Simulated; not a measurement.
Response of MoP to small distortions

```xyz
2
Lattice="3.2230 0.0000 0.0000 -1.6115 2.7912 0.0000 0.0000 0.0000 3.1910" Properties=species:S:1:pos:R:3 pbc="T T T"
Mo    0.0000    0.0000    0.0000
P     0.0000    1.8608    1.5955
```

Atom numbers follow the list: Mo1, P2.

The cell is COD entry 1539074, as deposited and not checked against the literature; nothing was relaxed.

Spin polarisation is left out, and whether a magnetic state lies lower isn't shown here.

Method: DFT, PBE, PAW with the program's default frozen-core files, scalar-relativistic.

Numerical set-up: a Γ-centred 15×15×13 k mesh, Fermi–Dirac smearing of 0.08 eV, cutoff 420 eV, no spin polarisation.

The unchanged cell is at 2.75 GPa.

In a metal, stresses and small energies carry noise from the k mesh.

x, y and z are the Cartesian axes of the cell as listed; fractional coordinates follow a strain, and an engineering shear is twice the off-diagonal strain component.

(1) One change gave: energy change +2.4 meV/atom; stress change (xx, yy, zz, yz, xz, xy) 0.06, 0.11, 0.04, 0.00, 0.00, 2.67 GPa, compression positive; change of the force on Mo1 (0.152, 0.003, 0.000) eV/Å. Which change was it?
A. atom 1 (Mo) moved by (0.0693, 0.0693, 0.0693) Å
B. z strained by +1 % at fixed volume
C. xy engineering shear strain of -2 %

## Answers

(1) C. For z strained by +1 % at fixed volume: energy change +2.4 meV/atom; stress change (xx, yy, zz, yz, xz, xy) 0.80, 0.80, -3.29, 0.00, 0.00, 0.00 GPa, compression positive. For atom 1 (Mo) moved by (0.0693, 0.0693, 0.0693) Å: energy change +49.3 meV/atom; stress change (xx, yy, zz, yz, xz, xy) -1.83, 4.22, 1.91, 1.29, 1.07, -3.05 GPa, compression positive; change of the force on Mo1 (-0.886, -0.980, -0.970) eV/Å.

Time and hardware: 4 timed runs behind this (inputs of 2 atoms) needed 8.2 to 52 s of wall time each, on one thread of Arm Neoverse V1 or Intel Xeon Platinum 8488C (Sapphire Rapids). Launch command: `dft run input.yaml --threads 1 --pin off --max-ram 2048MiB --backend cpu --events-out ev --progress --plain --runs-dir out`. The hosts were shared, and the program was a development build.
